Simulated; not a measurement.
# ZnCdS2 (P3m1): equation of state

How stiff is ZnCdS2 in PBE, and what volume does it want? The cell is scaled to several volumes.

All numbers are computed with an electronic-structure code; they aren't measurements. Logs are shortened: lines on timing, memory, paths and dates and some standing lists are left out, and cuts for length are marked.

## (1) The structure

Symmetry: P3m1, No. 156, trigonal system. The conventional cell has a = 4.011 Å, b = 4.011 Å, c = 6.631 Å, α = 90.00°, β = 90.00°, γ = 120.00°. Cd (site symmetry 3m) has 4 S at 2.52 to 2.56 Å as nearest neighbours. Around Zn (site symmetry 3m) lie 4 S at 2.35 to 2.42 Å. Around S (site symmetry 3m) lie 1 Zn at 2.35 Å and 3 Cd at 2.52 Å. Around S (site symmetry 3m) lie 3 Zn at 2.42 Å and 1 Cd at 2.56 Å.

The cell comes from a database or a generator and needn't be the stable form of this composition.

## (2) Single point, PBE, 21.71 Å³/atom (volume scaled by 0.94)

Contents of input.yaml:

```yaml
crystal:
  lattice:
    - [3.9289255664, 0.0, 0.0]
    - [-1.9644627832, 3.4025493501, 0.0]
    - [0.0, 0.0, 6.495244632]
  atoms:
    - { symbol: Cd, position: [0.3333333333, 0.6666666667, 0.505625] }
    - { symbol: Zn, position: [0.0, 0.0, 0.999764] }
    - { symbol: S, position: [0.0, 0.0, 0.354598] }
    - { symbol: S, position: [0.3333333333, 0.6666666667, 0.892013] }
hamiltonian:
  xc: pbe
  pseudopotentials: { kind: paw }
kpoints:
  mp_grid: { grid: [8, 8, 4] }
scf:
  occupations: { method: fermi_dirac, width: 0.05 }
output:
  forces: true
  stress: true
  eigenvalues: true
```

Potentials or basis: built-in PAW.

The run is started by

```console
dft run input.yaml --threads 2 --pin off --max-ram 5120MiB --backend cpu --events-out ev --progress --plain --runs-dir out
```

The program printed:

```text
Warning: RAYON_NUM_THREADS=2 ignored (pool sized by the plan → 2); use --threads N
Engine: dft, x86_64-unknown-linux-gnu
Pseudopotentials: kind: paw
Pseudopotential: Cd, paw, valence charge 20, recommended cutoff 420 eV (normal), Cd.paw
Pseudopotential: Zn, paw, valence charge 12, recommended cutoff 420 eV (normal), Zn.paw
Pseudopotential: S, paw, valence charge 6, recommended cutoff 420 eV (normal), S.paw
Functional definition: PBE
  parameter kappa = 0.804
  parameter beta = 0.06672455060314922
  exchange = pbe_x(kappa = kappa, mu = beta*pi^2/3)
  correlation = pbe_c(beta = beta)
Crystal: 4 atoms, lattice volume = 86.831 Å³
Basis set: ecut = 420 eV, 1713 PW (Γ), exchange–correlation on 54×54×90 points (8 copies of the dense FFT grid, shifted against one another)
Bands: 27, of which v1, the nominal top of the filled ones, is band 22 counted from 1 (21 counted from 0)
Symmetry: 6 space group operations
Space group: P3m1 (ITA 156), of the structure as read, at distance tolerance 4.4e-5 Å
k-points: 35 of 256 (time reversal used)
Non-local potential: Cd, projectors of the file, l = 0: 3, l = 1: 2, l = 2: 2, l = 3: 1
Non-local potential: Zn, projectors of the file, l = 0: 2, l = 1: 2, l = 2: 3, l = 3: 1
Non-local potential: S, projectors of the file, l = 0: 2, l = 1: 2, l = 2: 2
PAW form: soft (Blöchl's): semilocal exchange-correlation on the pseudo side does not see the compensation charge
PAW one-centre angular grid: Cd, 590 points (default); XC on 64 Gauss nodes
PAW one-centre angular grid: Zn, 590 points (default); XC on 64 Gauss nodes
PAW one-centre angular grid: S, 110 points (default); XC on 64 Gauss nodes
Initial density: superposition of atomic densities (neutral atoms: chi_scale 0, normalization atom), corrected by the library's trained network
Initial wavefunctions: pseudopotential atomic-orbital guess
Functional: x = pbe(κ = 0.804, μ = 0.2195149727645171), c = pbe(β = 0.06672455060314922)
SCF iter   1: F=—  HF=-13380.370890 eV  |F-HF|=—  |Δ(HF+E_count)|=         —  Δρ=6.66e-4  dr2=7.80e-4  ethr=1.77e-3  ⟨swp⟩=5.9  Hψ=3985  notcnv=0
preconditioner: auto → Resta (q_TF=auto, 2.436 Å⁻¹)  ε∞=5.5  [insulator: Δε(μ)=1.486 eV  Ē_g=11.232 eV  σ=0.050 eV  W_gap=1.00  n_scr=22 (ndim 8)  ℏωp=23.9 eV  f_vac=0.072  D(μ)=0.00/eV (n_scr^D=0)  ε∞_Penn≈5.5]
SCF iter   2: F=—  HF=-13380.372095 eV  |F-HF|=—  |Δ(HF+E_count)|=   1.21e-3  Δρ=4.51e-4  dr2=3.18e-4  ethr=1.77e-6  ⟨swp⟩=2.4  Hψ=1984  notcnv=0
SCF iter   3: F=—  HF=-13380.372135 eV  |F-HF|=—  |Δ(HF+E_count)|=   4.04e-5  Δρ=2.54e-4  dr2=9.18e-5  ethr=7.24e-7  ⟨swp⟩=2.0  Hψ=1296  notcnv=0  defer=2
SCF iter   4: F=—  HF=-13380.372107 eV  |F-HF|=—  |Δ(HF+E_count)|=   2.88e-5  Δρ=1.30e-4  dr2=2.13e-5  ethr=2.09e-7  ⟨swp⟩=2.0  Hψ=1296  notcnv=0  defer=2
SCF iter   5: F=—  HF=-13380.372103 eV  |F-HF|=—  |Δ(HF+E_count)|=   3.24e-6  Δρ=6.83e-5  dr2=6.22e-6  ethr=4.85e-8  ⟨swp⟩=2.0  Hψ=1250  notcnv=0  defer=2
SCF iter   6: F=—  HF=-13380.372104 eV  |F-HF|=—  |Δ(HF+E_count)|=   8.94e-7  Δρ=1.65e-5  dr2=3.86e-7  ethr=1.41e-8  ⟨swp⟩=2.0  Hψ=1315  notcnv=0  defer=2
SCF iter   7: F=-13380.372105 eV  HF=-13380.372105 eV  |F-HF|=4.29e-8  |Δ(HF+E_count)|=   3.10e-7  Δρ=6.95e-6  dr2=4.32e-8  ethr=2.27e-10  ⟨swp⟩=7.5  Hψ=4396  notcnv=0
SCF 1 converged in 7 iterations: F = -13380.372105 eV  dr2 = 4.32e-8
SCF converged after 7 iterations
Free energy (F): -13380.372105 eV
Harris-Foulkes:  -13380.372105 eV  (|F-HF|=4.29e-8)
Internal energy: -13380.372105 eV  (E = F + TS)
E sigma→0 (E₀):  -13380.372105 eV
Fermi energy:    7.634254 eV
--- Per-component energies (eV) ---
  E_band       = -490.596278
  E_kinetic    = 851.500127
  E_local      = -6094.172351  (includes V_loc(G=0)·N_el)
  E_nonlocal   = 705.143508
  E_hartree    = 2722.097181
  E_xc         = -508.860767
  E_vxc        = -449.456064  (∫ρ·V_xc dr)
  E_paw        = -7112.462685  (= ΣΔE_a)
  E_vpaw       = -947.813048  (= ΣTr[D̂ρ^β])
  E_aug_tail   = -0.000333  (compensation charges beyond the density's cutoff)
  E_ewald      = -3943.616786
  E_smearing   = -0.000000  (= −TS)
  E_closure    = -0.000000  (closes the sum)
  Σ components = -13380.372105   (vs F -13380.372105, Δ=0.00e0)
--- Forces (eV/Å), atoms counted from 1 ---
  atom   1  Cd     0.00000000     0.00000000     0.11750384
  atom   2  Zn     0.00000000    -0.00000000    -0.07671154
  atom   3  S      0.00000000    -0.00000000    -0.04798659
  atom   4  S      0.00000000     0.00000000     0.00719899
  max |Σ_I F_I| component: 4.71e-6 eV/Å
--- Stress (GPa, compression-positive) ---
        3.924326       0.000000       0.000000
        0.000000       3.924326      -0.000000
        0.000000      -0.000000       4.215847
  P = ⅓ Tr σ = 4.0215 GPa (40.215 kbar)
--- Band table (eV; the first three rows and the last of 35) ---
  k-point 0: bands = ["-94.5794", "-55.6562", "-55.6562", "-55.6482", "-6.1312", "-5.3830", "-1.0098", "-1.0098", "-0.7556", "-0.5511", "-0.5511", "0.4846", "0.4846", "0.8373", "0.8637", "0.8637", "1.7386", "5.8387", "5.8387", "6.6208", "6.8536", "6.8536", "8.3581", "9.8559", "13.0649", "13.0649", "13.2272"]
  k-point 1: bands = ["-94.5794", "-55.6562", "-55.6562", "-55.6482", "-6.0484", "-5.4782", "-1.0101", "-1.0101", "-0.8515", "-0.5529", "-0.5529", "0.4857", "0.4857", "0.5912", "0.8634", "0.8634", "2.5260", "5.5719", "5.9333", "5.9333", "6.7396", "6.7396", "9.2044", "9.9974", "12.7599", "13.1276", "13.1276"]
  k-point 2: bands = ["-94.5794", "-55.6562", "-55.6562", "-55.6482", "-5.9197", "-5.6195", "-1.0104", "-1.0104", "-0.9399", "-0.5546", "-0.5546", "0.4748", "0.4868", "0.4868", "0.8630", "0.8630", "3.9065", "4.0546", "6.0655", "6.0655", "6.5882", "6.5882", "9.6740", "10.3490", "12.3705", "13.2338", "13.2338"]
  k-point 34: bands = ["-94.5794", "-55.6570", "-55.6567", "-55.6481", "-5.2937", "-5.2256", "-0.8893", "-0.7183", "-0.6369", "-0.5508", "-0.1989", "0.6155", "0.7068", "0.8228", "0.8475", "1.0990", "2.0247", "2.5726", "3.8724", "4.4147", "5.3618", "5.5311", "10.9828", "11.2090", "12.6803", "12.9412", "13.5030"]
```

Wall time 2.8 s (2 threads of AMD EPYC 7B13 (Zen 3), shared host); peak memory 0.42 GiB.

Results:

```yaml
Free_energy: -13380.3721 eV
Pressure: 4.0 GPa
Largest_force: 0.118 eV/Å
Band_gap_on_the_k_mesh: 1.50 eV, direct
```

## (3) Single point, PBE, 22.17 Å³/atom (volume scaled by 0.96)

Edit input.yaml of step 2 so:

```diff
@@ -2,5 +2,5 @@
   lattice:
-    - [3.9289255664, 0.0, 0.0]
-    - [-1.9644627832, 3.4025493501, 0.0]
-    - [0.0, 0.0, 6.495244632]
+    - [3.9565949679, 0.0, 0.0]
+    - [-1.978297484, 3.4265117547, 0.0]
+    - [0.0, 0.0, 6.5409872985]
   atoms:
@@ -21 +21,5 @@
   eigenvalues: true
+  write_density: true
+  write_potential: true
+  elf: true
+  volumetric_format: npy
```

Potentials or basis: built-in PAW.

The run is started by

```console
dft run input.yaml --threads 2 --pin off --max-ram 5120MiB --backend cpu --events-out ev --progress --plain --runs-dir out
```

Run time: 3.8 s. Hardware: 2 threads of AMD EPYC 7B13 (Zen 3), shared host; peak memory 0.44 GiB.

The run converged. Its results:

| Quantity | Value |
| --- | --- |
| Free energy | -13380.4093 eV |
| Pressure | 2.5 GPa |
| Largest force | 0.077 eV/Å |
| Band gap on the k mesh | 1.44 eV, direct |

## (4) Single point, PBE, 22.63 Å³/atom (volume scaled by 0.98)

Edit input.yaml of step 3 so:

```diff
@@ -2,5 +2,5 @@
   lattice:
-    - [3.9565949679, 0.0, 0.0]
-    - [-1.978297484, 3.4265117547, 0.0]
-    - [0.0, 0.0, 6.5409872985]
+    - [3.983882692, 0.0, 0.0]
+    - [-1.9919413461, 3.450143617, 0.0]
+    - [0.0, 0.0, 6.5860989813]
   atoms:
@@ -21,5 +21 @@
   eigenvalues: true
-  write_density: true
-  write_potential: true
-  elf: true
-  volumetric_format: npy
```

The run is started by

```console
dft run input.yaml --threads 2 --pin off --max-ram 5120MiB --backend cpu --events-out ev --progress --plain --runs-dir out
```

Run time: 2.8 s. Hardware: 2 threads of AMD EPYC 7B13 (Zen 3), shared host; peak memory 0.4 GiB.

It converged, with:

```yaml
Free_energy: -13380.4293 eV
Pressure: 1.0 GPa
Largest_force: 0.039 eV/Å
Band_gap_on_the_k_mesh: 1.37 eV, direct
```

## (5) Single point, PBE, 23.09 Å³/atom

Edit input.yaml of step 4 so:

```diff
@@ -2,5 +2,5 @@
   lattice:
-    - [3.983882692, 0.0, 0.0]
-    - [-1.9919413461, 3.450143617, 0.0]
-    - [0.0, 0.0, 6.5860989813]
+    - [4.0108016349, 0.0, 0.0]
+    - [-2.0054008175, 3.4734561054, 0.0]
+    - [0.0, 0.0, 6.630601]
   atoms:
```

The run is started by

```console
dft run input.yaml --threads 2 --pin off --max-ram 5120MiB --backend cpu --events-out ev --progress --plain --runs-dir out
```

Run time: 2.8 s. Hardware: 2 threads of AMD EPYC 7B13 (Zen 3), shared host; peak memory 0.44 GiB.

It converged, with:

```yaml
Free_energy: -13380.4340 eV
Pressure: -0.2 GPa
Largest_force: 0.033 eV/Å
Band_gap_on_the_k_mesh: 1.31 eV, direct
```

## (6) Single point, PBE, 23.56 Å³/atom (volume scaled by 1.02)

Edit input.yaml of step 5 so:

```diff
@@ -2,5 +2,5 @@
   lattice:
-    - [4.0108016349, 0.0, 0.0]
-    - [-2.0054008175, 3.4734561054, 0.0]
-    - [0.0, 0.0, 6.630601]
+    - [4.0373640092, 0.0, 0.0]
+    - [-2.0186820047, 3.4964597964, 0.0]
+    - [0.0, 0.0, 6.6745135446]
   atoms:
```

Potentials or basis: built-in PAW.

The run is started by

```console
dft run input.yaml --threads 2 --pin off --max-ram 5120MiB --backend cpu --events-out ev --progress --plain --runs-dir out
```

Run time: 3 s. Hardware: 2 threads of AMD EPYC 7B13 (Zen 3), shared host; peak memory 0.44 GiB.

The run converged. Its results:

* Free energy: -13380.4250 eV
* Pressure: -1.3 GPa
* Largest force: 0.044 eV/Å
* Band gap on the k mesh: 1.25 eV, direct

## (7) Single point, PBE, 24.02 Å³/atom (volume scaled by 1.04)

Edit input.yaml of step 6 so:

```diff
@@ -2,5 +2,5 @@
   lattice:
-    - [4.0373640092, 0.0, 0.0]
-    - [-2.0186820047, 3.4964597964, 0.0]
-    - [0.0, 0.0, 6.6745135446]
+    - [4.0635813933, 0.0, 0.0]
+    - [-2.0317906967, 3.5191647169, 0.0]
+    - [0.0, 0.0, 6.7178557561]
   atoms:
@@ -21 +21,5 @@
   eigenvalues: true
+  write_density: true
+  write_potential: true
+  elf: true
+  volumetric_format: npy
```

The run is started by

```console
dft run input.yaml --threads 2 --pin off --max-ram 5120MiB --backend cpu --events-out ev --progress --plain --runs-dir out
```

Wall time 4 s (2 threads of AMD EPYC 7B13 (Zen 3), shared host); peak memory 0.44 GiB.

Results (log left out):

```
Free energy            : -13380.4037 eV
Pressure               : -2.3 GPa
Largest force          : 0.057 eV/Å
Band gap on the k mesh : 1.19 eV, direct
```

## (8) Single point, PBE, 24.48 Å³/atom (volume scaled by 1.06)

Edit input.yaml of step 7 so:

```diff
@@ -2,5 +2,5 @@
   lattice:
-    - [4.0635813933, 0.0, 0.0]
-    - [-2.0317906967, 3.5191647169, 0.0]
-    - [0.0, 0.0, 6.7178557561]
+    - [4.0894647751, 0.0, 0.0]
+    - [-2.0447323876, 3.5415803832, 0.0]
+    - [0.0, 0.0, 6.7606458]
   atoms:
@@ -21,5 +21 @@
   eigenvalues: true
-  write_density: true
-  write_potential: true
-  elf: true
-  volumetric_format: npy
```

Potentials or basis: built-in PAW.

The run is started by

```console
dft run input.yaml --threads 2 --pin off --max-ram 5120MiB --backend cpu --events-out ev --progress --plain --runs-dir out
```

The program printed:

```text
Warning: RAYON_NUM_THREADS=2 ignored (pool sized by the plan → 2); use --threads N
[... 10 set-up lines as earlier in the session ...]
Crystal: 4 atoms, lattice volume = 97.916 Å³
Basis set: ecut = 420 eV, 1919 PW (Γ), exchange–correlation on 60×60×96 points (8 copies of the dense FFT grid, shifted against one another)
Bands: 27, of which v1, the nominal top of the filled ones, is band 22 counted from 1 (21 counted from 0)
[... 1 set-up line as earlier in the session ...]
Space group: P3m1 (ITA 156), of the structure as read, at distance tolerance 4.6e-5 Å
k-points: 35 of 256 (time reversal used)
[... 10 set-up lines as earlier in the session ...]
SCF iter   1: F=—  HF=-13380.370177 eV  |F-HF|=—  |Δ(HF+E_count)|=         —  Δρ=6.43e-4  dr2=7.74e-4  ethr=1.77e-3  ⟨swp⟩=5.9  Hψ=3977  notcnv=0
preconditioner: auto → Resta (q_TF=auto, 2.388 Å⁻¹)  ε∞=5.4  [insulator: Δε(μ)=1.113 eV  Ē_g=10.737 eV  σ=0.050 eV  W_gap=1.00  n_scr=22 (ndim 8)  ℏωp=22.5 eV  f_vac=0.103  D(μ)=0.00/eV (n_scr^D=0)  ε∞_Penn≈5.4]
SCF iter   2: F=—  HF=-13380.371362 eV  |F-HF|=—  |Δ(HF+E_count)|=   1.19e-3  Δρ=4.18e-4  dr2=2.74e-4  ethr=1.76e-6  ⟨swp⟩=2.5  Hψ=1998  notcnv=0
SCF iter   3: F=—  HF=-13380.371431 eV  |F-HF|=—  |Δ(HF+E_count)|=   6.93e-5  Δρ=2.68e-4  dr2=6.45e-5  ethr=6.24e-7  ⟨swp⟩=2.0  Hψ=1514  notcnv=0  defer=1
SCF iter   4: F=—  HF=-13380.371467 eV  |F-HF|=—  |Δ(HF+E_count)|=   3.52e-5  Δρ=1.03e-4  dr2=1.72e-5  ethr=1.46e-7  ⟨swp⟩=2.0  Hψ=1295  notcnv=0  defer=1
SCF iter   5: F=—  HF=-13380.371467 eV  |F-HF|=—  |Δ(HF+E_count)|=   4.73e-8  Δρ=4.51e-5  dr2=4.84e-6  ethr=3.90e-8  ⟨swp⟩=2.0  Hψ=1281  notcnv=0  defer=1
SCF iter   6: F=—  HF=-13380.371468 eV  |F-HF|=—  |Δ(HF+E_count)|=   1.49e-6  Δρ=1.38e-5  dr2=3.73e-7  ethr=1.10e-8  ⟨swp⟩=2.0  Hψ=1396  notcnv=0  defer=1
SCF iter   7: F=-13380.371469 eV  HF=-13380.371468 eV  |F-HF|=3.63e-8  |Δ(HF+E_count)|=   3.30e-7  Δρ=6.48e-6  dr2=4.75e-8  ethr=2.27e-10  ⟨swp⟩=7.5  Hψ=4284  notcnv=0
SCF 1 converged in 7 iterations: F = -13380.371469 eV  dr2 = 4.75e-8
SCF converged after 7 iterations
Free energy (F): -13380.371469 eV
Harris-Foulkes:  -13380.371468 eV  (|F-HF|=3.63e-8)
Internal energy: -13380.371468 eV  (E = F + TS)
E sigma→0 (E₀):  -13380.371468 eV
Entropy (-TS):   -0.000000 eV (-0.000 meV/atom)
Fermi energy:    5.880211 eV
--- Per-component energies (eV) ---
  E_band       = -545.669852
  E_kinetic    = 845.611458
  E_local      = -6345.820199  (includes V_loc(G=0)·N_el)
  E_nonlocal   = 706.213390
  E_hartree    = 2822.210376
  E_xc         = -505.716728
  E_vxc        = -445.187282  (∫ρ·V_xc dr)
  E_paw        = -7114.066321  (= ΣΔE_a)
  E_vpaw       = -950.913906  (= ΣTr[D̂ρ^β])
  E_aug_tail   = -0.000345  (compensation charges beyond the density's cutoff)
  E_ewald      = -3788.803100
  E_smearing   = -0.000000  (= −TS)
  E_closure    = -0.000000  (closes the sum)
  Σ components = -13380.371469   (vs F -13380.371469, Δ=0.00e0)
--- Forces (eV/Å), atoms counted from 1 ---
  atom   1  Cd    -0.00000000    -0.00000000    -0.08414856
  atom   2  Zn     0.00000000     0.00000000     0.07470959
  atom   3  S      0.00000000     0.00000000     0.07306897
  atom   4  S     -0.00000000    -0.00000000    -0.06362895
  max |Σ_I F_I| component: 1.05e-6 eV/Å
--- Stress (GPa, compression-positive) ---
       -3.150095       0.000000       0.000000
       -0.000000      -3.150095       0.000000
        0.000000       0.000000      -3.425382
  P = ⅓ Tr σ = -3.2419 GPa (-32.419 kbar)
--- Band table (eV; the first three rows and the last of 35) ---
  k-point 0: bands = ["-95.9429", "-57.0176", "-57.0176", "-57.0068", "-6.9640", "-6.3750", "-2.1966", "-2.1966", "-1.9878", "-1.8673", "-1.8673", "-0.7284", "-0.7284", "-0.4879", "-0.4547", "-0.4547", "0.8949", "4.4444", "4.4444", "5.0703", "5.2806", "5.2806", "6.4117", "8.0861", "11.5417", "11.5417", "11.6658"]
  k-point 1: bands = ["-95.9429", "-57.0176", "-57.0176", "-57.0068", "-6.9009", "-6.4455", "-2.1968", "-2.1968", "-2.0475", "-1.8680", "-1.8680", "-0.7282", "-0.7282", "-0.6190", "-0.4549", "-0.4549", "1.4660", "4.0812", "4.5193", "4.5193", "5.1921", "5.1921", "7.2580", "8.1955", "11.1740", "11.6017", "11.6017"]
  k-point 2: bands = ["-95.9429", "-57.0176", "-57.0176", "-57.0068", "-6.8071", "-6.5469", "-2.1970", "-2.1970", "-2.1043", "-1.8688", "-1.8688", "-0.7279", "-0.7279", "-0.7030", "-0.4551", "-0.4551", "2.5855", "2.7754", "4.6212", "4.6212", "5.0767", "5.0767", "7.7903", "8.4226", "10.7340", "11.7005", "11.7005"]
  k-point 34: bands = ["-95.9429", "-57.0180", "-57.0179", "-57.0068", "-6.3025", "-6.2701", "-2.1000", "-1.9692", "-1.9125", "-1.8661", "-1.5806", "-0.6242", "-0.5547", "-0.4986", "-0.4633", "-0.2806", "1.0347", "1.5592", "2.8144", "3.2928", "4.0448", "4.2073", "9.1704", "9.4518", "11.0342", "11.1501", "11.9026"]
```

It took 2.9 s on 2 threads of AMD EPYC 7B13 (Zen 3), shared host; peak memory 0.44 GiB.

What came out:

| Property | Result |
| --- | --- |
| Free energy | -13380.3715 eV |
| Pressure | -3.2 GPa |
| Largest force | 0.084 eV/Å |
| Band gap on the k mesh | 1.13 eV, direct |

## (9) Equation of state, PBE

Potentials or basis: built-in PAW.

This step only gathers the single runs of the series.

Results:

```
Equilibrium volume                        : 23.01 Å³/atom
Bulk modulus at fixed shape and positions : 60 GPa
Pressure derivative of the bulk modulus   : 4.5
```

Energy against volume, from the lowest point:
```
volume (Å³/atom)  energy (meV/atom)
          21.708              15.48
          22.170               6.19
          22.631               1.18
          23.093               0.00
          23.555               2.25
          24.017               7.57
          24.479              15.64
```

Caveat: the cell was scaled at fixed shape and fractional positions, which overstates the stiffness of a crystal with free parameters, most of all of layers and chains.
